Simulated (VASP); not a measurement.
The system is AlAu.

```
CELL_PARAMETERS angstrom
3.22394 0.00000 0.00000
0.00000 3.22394 0.00000
0.00000 0.00000 3.22394
ATOMIC_POSITIONS crystal
Al 0.00000 0.00000 0.00000
Au 0.50000 0.50000 0.50000
```

The cell comes from a database or a generator and needn't be the stable form of this composition.

Program: VASP 6.6.1. Alike in all runs: task single point; level PBE; potentials or basis VASP PAW PBE potentials, release 64 (Al, Au); no spin polarisation; cell as given; cutoff (eV) 520; smearing fermi-dirac 0.1 eV.

Task: Order these runs on this cell by their pressure, lowest first.
A. k mesh 7 × 7 × 7; mesh quality not flagged
B. k mesh 4 × 4 × 4; mesh quality coarse
C. k mesh 2 × 2 × 2; mesh quality coarse

Result: B (-2.9 GPa), A (-1.2 GPa), C (0.5 GPa).

Caveats: some runs use coarse meshes.

Cost: 3 timed runs behind this (PBE single point; inputs of 2 atoms) needed 5.6 to 6.6 s of wall time each, on one MPI rank of Intel Xeon 6975P-C (Granite Rapids). Launch command: `mpirun -np 1 vasp_std > vasp.out`. The hosts were shared, so the times are rough.
